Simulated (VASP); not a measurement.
# NiO2 (C2/m) in VASP: notebook

One crystal, NiO2, is run at these levels: LDA+U; tasks: single point.

Everything below comes from runs of VASP 6.6.1. Logs are shortened: lines on timing, memory, paths and dates and some standing lists are left out, and cuts for length are marked.

### Step 1. The structure

It takes space group C2/m (No. 12, monoclinic). Conventional cell: a = 4.875 Å, b = 2.814 Å, c = 4.802 Å, α = 90.00°, β = 109.55°, γ = 90.00°. Ni (site symmetry 2/m) is surrounded by 6 O at 1.92 to 1.95 Å. O (site symmetry m) has 3 Ni at 1.92 to 1.95 Å as nearest neighbours.

### Step 2. Single point, LDA+U, collinear spin, typed start

File INCAR:

```
SYSTEM = NiO2
PREC = Accurate
ENCUT = 520
EDIFF = 1E-7
ISMEAR = 0
SIGMA = 0.05
LREAL = .False.
LASPH = .True.
NELM = 150
ALGO = Normal
ISIF = 2
LWAVE = .False.
LCHARG = .True.
ISPIN = 2
MAGMOM = 4 0 0
LORBIT = 11
LMAXMIX = 4
LDAU = .True.
LDAUTYPE = 1
LDAUL = 2 -1
LDAUU = 4 0
LDAUJ = 0.7 0
LDAUPRINT = 1
LELF = .True.
LVHAR = .True.
NBANDS = 22
```

File KPOINTS:

```
regular mesh
0
Gamma
  8 8 4
  0 0 0
```

File POSCAR:

```
NiO2
1.0
    2.4376995600     -1.4070497400      0.0000000000
    2.4376995600      1.4070497400      0.0000000000
   -1.6073197100      0.0000000000      4.5253091800
Ni O
1 2
Direct
    0.0000000000      0.0000000000      0.0000000000
    0.7380000000      0.7380000000      0.2310000000
    0.2620000000      0.2620000000      0.7690000000
```

Potentials or basis: VASP PAW LDA potentials, release 64 (Ni, O).

Command:

```console
$ cat potpaw_LDA.64/Ni/POTCAR potpaw_LDA.64/O/POTCAR > POTCAR
$ mpirun -np 1 vasp_std > vasp.out
```

OUTCAR:

```text
SYSTEM = NiO2
   PREC = Accurate
   ENCUT = 520
   EDIFF = 1E-7
   ISMEAR = 0
   LREAL = .False.
   LASPH = .True.
   NELM = 150
   ISIF = 2
   ISPIN = 2
   LORBIT = 11

 ion  position               nearest neighbor table
   1  0.000  0.000  0.000-   2 1.92   2 1.92   3 1.92   3 1.92   2 1.95   3 1.95
   2  0.738  0.738  0.231-   1 1.92   1 1.92   1 1.95
   3  0.262  0.262  0.769-   1 1.92   1 1.92   1 1.95

  LATTYP: Found a base centered monoclinic cell.
 ALAT       =     4.8753991200
 B/A-ratio  =     0.5772039193
 C/A-ratio  =     0.9850025755
 COS(beta)  =    -0.3346992427

  Lattice vectors:

 A1 = (   2.4376995600,  -1.4070497400,   0.0000000000)
 A2 = (   2.4376995600,   1.4070497400,   0.0000000000)
 A3 = (  -1.6073197100,   0.0000000000,   4.5253091800)

Analysis of symmetry for initial positions (statically):
=====================================================================
 Subroutine PRICEL returns:
 Original cell was already a primitive cell.

 Routine SETGRP: Setting up the symmetry group for a
 base centered monoclinic supercell.

 Subroutine GETGRP returns: Found  4 space group operations
 (whereof  4 operations were pure point group operations)
 out of a pool of  4 trial point group operations.

The static configuration has the point symmetry C_2h.

Analysis of symmetry for dynamics (positions and initial velocities):
=====================================================================
 Subroutine PRICEL returns:
 Original cell was already a primitive cell.

 Routine SETGRP: Setting up the symmetry group for a
 base centered monoclinic supercell.

 Subroutine GETGRP returns: Found  4 space group operations
 (whereof  4 operations were pure point group operations)
 out of a pool of  4 trial point group operations.

The dynamic configuration has the point symmetry C_2h.

Analysis of structural, dynamic, and magnetic symmetry:
=====================================================================
 Subroutine PRICEL returns:
 Original cell was already a primitive cell.

 Routine SETGRP: Setting up the symmetry group for a
 base centered monoclinic supercell.

 Subroutine GETGRP returns: Found  4 space group operations
 (whereof  4 operations were pure point group operations)
 out of a pool of  4 trial point group operations.

The overall configuration has the point symmetry C_2h.

 Subroutine INISYM returns: Found  4 space group operations
 (whereof  4 operations are pure point group operations),
 and found     1 'primitive' translations

----------------------------------------------------------------------------------------

                                     Primitive cell

  volume of cell :      31.0433

  direct lattice vectors                    reciprocal lattice vectors
     2.437699560 -1.407049740  0.000000000     0.205111412 -0.355353465  0.072852396
     2.437699560  1.407049740  0.000000000     0.205111412  0.355353465  0.072852396
    -1.607319710  0.000000000  4.525309180     0.000000000  0.000000000  0.220979376

  length of vectors
     2.814634633  2.814634633  4.802280690     0.416718428  0.416718428  0.220979376

  position of ions in fractional coordinates (direct lattice)
     0.000000000  0.000000000  0.000000000
     0.738000000  0.738000000  0.231000000
     0.262000000  0.262000000  0.769000000

  ion indices of the primitive-cell ions
   primitive index   ion index
                 1           1
                 2           2
                 3           3

----------------------------------------------------------------------------------------

 KPOINTS: regular mesh

Automatic generation of k-mesh.
 Grid dimensions read from file:
 generate k-points for:    8    8    4

 Generating k-lattice:

  Cartesian coordinates                     Fractional coordinates (reciprocal lattice)
     0.025638927 -0.044419183  0.009106549     0.125000000  0.000000000  0.000000000
     0.025638927  0.044419183  0.009106549     0.000000000  0.125000000  0.000000000
     0.000000000  0.000000000  0.055244844     0.000000000  0.000000000  0.250000000

  Length of vectors
     0.052089803  0.052089803  0.055244844

  Shift w.r.t. Gamma in fractional coordinates (k-lattice)
     0.000000000  0.000000000  0.000000000

 Subroutine IBZKPT returns following result:
 ===========================================

 Found     78 irreducible k-points:

 Following reciprocal coordinates:
            Coordinates               Weight
  0.000000  0.000000  0.000000      1.000000
  0.125000 -0.000000  0.000000      4.000000
  0.250000 -0.000000  0.000000      4.000000
  0.375000  0.000000  0.000000      4.000000
  0.500000 -0.000000  0.000000      2.000000
  0.125000  0.125000  0.000000      2.000000
[... 16 lines left out ...]
  0.125000 -0.000000  0.250000      4.000000
  0.250000 -0.000000  0.250000      4.000000
 [... further k-points ...]
   k-points           NKPTS =     78   k-points in BZ     NKDIM =     78   number of bands    NBANDS=     22
   number of dos      NEDOS =    301   number of ions     NIONS =      3
   total plane-waves  NPLWV =  20736
   dimension x,y,z NGX =    24 NGY =   24 NGZ =   36
   dimension x,y,z NGXF=    48 NGYF=   48 NGZF=   72
   ions per type =               1   2
   NGX,Y,Z   is equivalent  to a cutoff of  14.18, 14.18, 12.46 a.u.
   NGXF,Y,Z  is equivalent  to a cutoff of  28.35, 28.35, 24.93 a.u.
 SYSTEM =  NiO2
   PREC   = accura    normal or accurate (medium, high low for compatibility)
   ISTART =      0    job   : 0-new  1-cont  2-samecut
   ICHARG =      2    charge: 1-file 2-atom 10-const
   ISPIN  =      2    spin polarized calculation?
   LNONCOLLINEAR =      F non collinear calculations
   LSORBIT =      F    spin-orbit coupling
   LASPH  =      T    aspherical Exc in radial PAW
   ENCUT  =  520.0 eV  38.22 Ry    6.18 a.u.   5.23  5.23  8.93*2*pi/ulx,y,z
   NELM   =    150;   NELMIN=  2; NELMDL= -5     # of ELM steps
   EDIFF  = 0.1E-06   stopping-criterion for ELM
   LREAL  =      F    real-space projection
   EDIFFG = 0.1E-05   stopping-criterion for IOM
   NSW    =      0    number of steps for IOM
   IBRION =     -1    ionic relax: 0-MD 1-quasi-New 2-CG
   NFREE  =      0    steps in history (QN), initial steepest desc. (CG)
   ISIF   =      2    stress and relaxation
   ISYM   =      2    0-nonsym 1-usesym 2-fastsym
   POTIM  = 0.5000    time-step for ionic-motion
   TEBEG  =    0.0;   TEEND  =   0.0 temperature during run
   PSTRESS=    0.0 pullay stress
   NELECT =      22.0000    total number of electrons
   NUPDOWN=      -1.0000    fix difference up-down
   EMIN   =  10.00;   EMAX   =-10.00  energy-range for DOS
   EFERMI =   0.00;   METHOD = LEGACY
   ISMEAR =     0;   SIGMA  =   0.05  broadening in eV -4-tet -1-fermi 0-gaus
   EFERMI_NEDOS =   21; number of points for ismear=-14 and -15
   IALGO  =     38    algorithm
   IMIX   =      4    mixing-type and parameters
     AMIX     =   0.40;   BMIX     =  1.00
     AMIX_MAG =   1.60;   BMIX_MAG =  1.00
  volume/ion in A,a.u.               =      10.35        69.83
  Fermi-wavevector in a.u.,A,eV,Ry     =   1.459575  2.758197 28.985298  2.130359
  Thomas-Fermi vector in A             =   2.576126
   LORBIT       =     11    0 simple, 1 ext, 2 COOP (PROOUT), +10 PAW based schemes
 LDA+U is selected, type is set to LDAUTYPE =  1
   angular momentum for each species LDAUL =     2   -1
   U (eV)           for each species LDAUU =   4.0  0.0
   J (eV)           for each species LDAUJ =   0.7  0.0
   GGA     = CA    functional components
   LHFCALC =     F    Hartree Fock is set to
   AEXX    =    0.0000 exact exchange contribution
   IVDW    =     0    specifies the selected vdW correction
   LEPSILON=     F    determine dielectric tensor
   LRPA    =     F    only Hartree local field effects (RPA)
 spin polarized calculation
 Gauss-broadening in eV      SIGMA  =   0.05
  energy-cutoff  :      520.00
  volume of cell :       31.04
 maximum number of plane-waves:       848
 NGX is ok and might be reduce to    24
   NGX = 11   NGY = 11   NGZ = 17

 number of electron      21.9999993 magnetization      -0.0000524

atom =   1  type =  1  l = 2

 onsite density matrix

spin component  1

  0.8522 -0.1776  0.0000  0.0000  0.0000
 -0.1776  0.7290  0.0000  0.0000  0.0000
  0.0000  0.0000  0.9756 -0.0015  0.0013
  0.0000  0.0000 -0.0015  0.7352  0.1801
  0.0000  0.0000  0.0013  0.1801  0.8455

spin component  2

  0.8522 -0.1776  0.0000  0.0000  0.0000
 -0.1776  0.7290  0.0000  0.0000  0.0000
  0.0000  0.0000  0.9756 -0.0015  0.0013
  0.0000  0.0000 -0.0015  0.7351  0.1801
  0.0000  0.0000  0.0013  0.1801  0.8454

 occupancies and eigenvectors

  o =  0.6019  v =  0.0000  0.0000  0.0000  0.0000  0.0000  0.0000  0.0000  0.0054  0.8040 -0.5946      0.0000  0.0000  0.0000  0.0000  0.0000  0.0000  0.0000  0.0000  0.0000  0.0000
  o =  0.6020  v =  0.0000  0.0000  0.0054  0.8040 -0.5946  0.0000  0.0000  0.0000  0.0000  0.0000      0.0000  0.0000  0.0000  0.0000  0.0000  0.0000  0.0000  0.0000  0.0000  0.0000
  o =  0.6026  v =  0.0000  0.0000  0.0000  0.0000  0.0000 -0.5798 -0.8148  0.0000  0.0000  0.0000      0.0000  0.0000  0.0000  0.0000  0.0000  0.0000  0.0000  0.0000  0.0000  0.0000
  o =  0.6027  v = -0.5798 -0.8147  0.0000  0.0000  0.0000  0.0000  0.0000  0.0000  0.0000  0.0000      0.0000  0.0000  0.0000  0.0000  0.0000  0.0000  0.0000  0.0000  0.0000  0.0000
  o =  0.9756  v =  0.0000  0.0000  0.0000  0.0000  0.0000  0.0000  0.0000 -0.9979  0.0430  0.0492      0.0000  0.0000  0.0000  0.0000  0.0000  0.0000  0.0000  0.0000  0.0000  0.0000
  o =  0.9756  v =  0.0000  0.0000 -0.9979  0.0431  0.0493  0.0000  0.0000  0.0000  0.0000  0.0000      0.0000  0.0000  0.0000  0.0000  0.0000  0.0000  0.0000  0.0000  0.0000  0.0000
  o =  0.9786  v =  0.0000  0.0000  0.0000  0.0000  0.0000 -0.8148  0.5798  0.0000  0.0000  0.0000      0.0000  0.0000  0.0000  0.0000  0.0000  0.0000  0.0000  0.0000  0.0000  0.0000
  o =  0.9786  v = -0.8147  0.5798  0.0000  0.0000  0.0000  0.0000  0.0000  0.0000  0.0000  0.0000      0.0000  0.0000  0.0000  0.0000  0.0000  0.0000  0.0000  0.0000  0.0000  0.0000
  o =  0.9786  v =  0.0000  0.0000  0.0000  0.0000  0.0000  0.0000  0.0000  0.0652  0.5931  0.8025      0.0000  0.0000  0.0000  0.0000  0.0000  0.0000  0.0000  0.0000  0.0000  0.0000
  o =  0.9787  v =  0.0000  0.0000  0.0652  0.5931  0.8025  0.0000  0.0000  0.0000  0.0000  0.0000      0.0000  0.0000  0.0000  0.0000  0.0000  0.0000  0.0000  0.0000  0.0000  0.0000

 number of electron      21.9999993 magnetization       0.0000123

 Free energy of the ion-electron system (eV)
  ---------------------------------------------------
  ext. energy  EPLUGINS =         0.00000000
  ---------------------------------------------------
  free energy    TOTEN  =       -17.88949008 eV

  energy without entropy =      -17.88949008  energy(sigma->0) =      -17.88949008

 E-fermi :   2.2285     XC(G=0): -11.6361

 val. band max:        2.0129620415   @ k =   0.1250   0.1250   0.0000
 cond. band min:       2.9305451686   @ k =   0.2500   0.2500   0.5000
 fundamental gap:      0.9175831270
 Fermi energy:         2.2285134338

 spin component 1

 k-point     1 :       0.0000    0.0000    0.0000
  band No.  band energies     occupation
      1     -16.3090      1.00000
      2     -14.2691      1.00000
      3      -3.6955      1.00000
      4      -2.5742      1.00000
      5      -2.5293      1.00000
      6      -0.6001      1.00000
[... 574 lines left out ...]
      6      -1.7566      1.00000
[... 14 lines left out ...]
     21      25.5575      0.00000
     22      26.5020      0.00000

 [... further k-points ...]

 spin component 2

 k-point     1 :       0.0000    0.0000    0.0000
  band No.  band energies     occupation
      1     -16.3090      1.00000
      2     -14.2692      1.00000
      3      -3.6955      1.00000
      4      -2.5741      1.00000
      5      -2.5292      1.00000
      6      -0.5999      1.00000
[... 574 lines left out ...]
      6      -1.7565      1.00000
[... 14 lines left out ...]
     21      25.5575      0.00000
     22      26.5020      0.00000

 [... further k-points ...]

------------------------ aborting loop because EDIFF is reached ----------------------------------------

  FORCE on cell =-STRESS in cart. coord.  units (eV):
  Direction    XX          YY          ZZ          XY          YZ          ZX
  --------------------------------------------------------------------------------------
  -------------------------------------------------------------------------------------
  Total       -5.1199629     -4.9278611     -5.4956983      0.0000000      0.0000000      0.4300427
  in kB     -264.2466633   -254.3320915   -283.6387636      0.0000000      0.0000000     22.1949531
  external PRESSURE =    -267.4058395 kB  Pullay stress =       0.0000000 kB

 VOLUME and BASIS-vectors are now :
 -----------------------------------------------------------------------------
  energy-cutoff  :      520.00
  volume of cell :       31.04
      direct lattice vectors                 reciprocal lattice vectors
     2.437699560 -1.407049740  0.000000000     0.205111412 -0.355353465  0.072852396
     2.437699560  1.407049740  0.000000000     0.205111412  0.355353465  0.072852396
    -1.607319710  0.000000000  4.525309180     0.000000000  0.000000000  0.220979376

 POSITION                                       TOTAL-FORCE (eV/Angst)
 -----------------------------------------------------------------------------------
      0.00000      0.00000      0.00000        -0.000000      0.000000      0.000000
      3.22675      0.00000      1.04535         0.208181      0.000000     -2.514100
      0.04133      0.00000      3.47996        -0.208181      0.000000      2.514100
 -----------------------------------------------------------------------------------
    total drift:                               -0.000000      0.000000     -0.000000

  FREE ENERGIE OF THE ION-ELECTRON SYSTEM (eV)
  ---------------------------------------------------
  free  energy   TOTEN  =       -17.8894900778 eV

  energy  without entropy=      -17.8894900778  energy(sigma->0) =      -17.88949008

 total charge

# of ion       s       p       d       tot
------------------------------------------
    1        0.459   0.686   8.244   9.389
    2        1.585   3.237   0.000   4.821
    3        1.585   3.237   0.000   4.821
--------------------------------------------------
tot          3.628   7.159   8.244  19.031

 magnetization (x)

# of ion       s       p       d       tot
------------------------------------------
    1        0.000   0.000   0.000   0.000
    2        0.000  -0.000   0.000  -0.000
    3        0.000  -0.000   0.000  -0.000
--------------------------------------------------
tot          0.000  -0.000   0.000   0.000
```

Wall time 2.2 min (1 thread of Intel Xeon Platinum 8488C (Sapphire Rapids), shared host); peak memory 0.2 GiB.

What came out:

```
Free energy                                           : -17.8895 eV
Pressure                                              : -26.7 GPa
Largest force                                         : 2.523 eV/Å
Band gap on the k mesh                                : 0.92 eV, indirect (least direct gap 1.11 eV)
Net moment                                            : 0.00 μB per cell
Valence electrons inside the program's atomic spheres : Ni 9.39; O 4.82
```

Forces in eV/Å, atoms in the order of the input:
```
Ni   0.000  0.000  0.000
O    0.208  0.000 -2.514
O   -0.208  0.000  2.514
```

Stress tensor (GPa, compression positive):
```
-26.42   0.00   2.22
  0.00 -25.43   0.00
  2.22   0.00 -28.36
```

Eigenvalues of the final occupation matrices:
```tsv
site	spin	trace	eigenvalues
site 1 d	1	4.14	0.60 0.60 0.98 0.98 0.98
site 1 d	2	4.14	0.60 0.60 0.98 0.98 0.98
```

Caveat: the starting moments collapsed, and a magnetic state may lie lower; forces of over 1 eV/Å show positions far from the minimum, so gaps and moduli don't describe the material at rest. The state reached can hang on the start; a lower one may exist.

### Step 3. Single point, LDA+U, collinear spin, zero start

File INCAR:

```
ALGO = Normal
EDIFF = 1E-6
ENCUT = 520
GGA = CA
ISIF = 2
ISMEAR = 0
ISPIN = 2
LASPH = T
LCHARG = F
LDAU = T
LDAUJ = 0.7 0
LDAUL = 2 -1
LDAUPRINT = 1
LDAUTYPE = 1
LDAUU = 4 0
LMAXMIX = 4
LORBIT = 11
LREAL = F
LWAVE = F
MAGMOM = 0 0 0
NBANDS = 22
NELM = 150
PREC = Accurate
SIGMA = 0.05
```

File KPOINTS:

```
k-points
0
Gamma
  8 8 4
```

POSCAR is that of step 2.

Potentials or basis: VASP PAW LDA potentials, release 64 (Ni, O).

Command:

```console
$ cat potpaw_LDA.64/Ni/POTCAR potpaw_LDA.64/O/POTCAR > POTCAR
$ mpirun -np 1 vasp_std > vasp.out
```

Wall time 99 s (1 thread of Intel Xeon Platinum 8488C (Sapphire Rapids), shared host); peak memory 0.2 GiB.

Results (log left out):

| Quantity | Value |
| --- | --- |
| Free energy | -17.8895 eV |
| Pressure | -26.5 GPa |
| Largest force | 2.524 eV/Å |
| Band gap on the k mesh | 0.92 eV, indirect (least direct gap 1.11 eV) |
| Net moment | 0.00 μB per cell |
| Valence electrons inside the program's atomic spheres | Ni 9.39; O 4.82 |

Forces in eV/Å, atoms in the order of the input:
```
Ni   0.000  0.000  0.000
O    0.208  0.000 -2.515
O   -0.208  0.000  2.515
```

Stress tensor (GPa, compression positive):
```
-26.23   0.00   2.22
  0.00 -25.24   0.00
  2.22   0.00 -28.15
```

Levels at points of the mesh, in eV from the valence-band top:
Spin up:
| k point | band 8 | band 9 | band 10 | band 11 | band 12 | band 13 | band 14 | band 15 |
| --- | --- | --- | --- | --- | --- | --- | --- | --- |
| (0.00, 0.00, 0.00) | -1.07 | -0.43 | -0.36 | -0.03 | 2.08 | 2.20 | 7.64 | 11.20 |
| (0.50, 0.00, 0.00) | -2.07 | -1.73 | -1.64 | -1.31 | 1.52 | 1.96 | 12.49 | 13.08 |
| (0.50, 0.50, 0.00) | -1.99 | -1.87 | -1.48 | -1.24 | 1.92 | 2.22 | 11.53 | 12.15 |
| (0.00, 0.00, 0.50) | -1.83 | -0.55 | -0.54 | -0.45 | 2.13 | 2.27 | 9.39 | 10.42 |
| (0.50, 0.00, 0.50) | -2.07 | -1.86 | -1.53 | -1.28 | 1.96 | 2.12 | 11.59 | 12.14 |
| (0.50, 0.50, 0.50) | -2.01 | -1.68 | -1.52 | -1.28 | 1.45 | 2.06 | 12.53 | 13.02 |
Spin down:
```
           k point  band 8  band 9  band 10  band 11  band 12  band 13  band 14  band 15
(0.00, 0.00, 0.00)   -1.07   -0.43    -0.36    -0.03     2.08     2.20     7.64    11.20
(0.50, 0.00, 0.00)   -2.07   -1.73    -1.64    -1.31     1.52     1.96    12.49    13.08
(0.50, 0.50, 0.00)   -1.99   -1.87    -1.48    -1.24     1.92     2.22    11.53    12.15
(0.00, 0.00, 0.50)   -1.83   -0.55    -0.54    -0.45     2.13     2.27     9.39    10.42
(0.50, 0.00, 0.50)   -2.07   -1.86    -1.53    -1.28     1.96     2.12    11.59    12.14
(0.50, 0.50, 0.50)   -2.01   -1.68    -1.52    -1.28     1.45     2.06    12.53    13.02
```

Eigenvalues of the final occupation matrices:
```
    site  spin  trace               eigenvalues
site 1 d     1   4.14  0.60 0.60 0.98 0.98 0.98
site 1 d     2   4.14  0.60 0.60 0.98 0.98 0.98
```

Caveat: forces of over 1 eV/Å show positions far from the minimum, so gaps and moduli don't describe the material at rest.
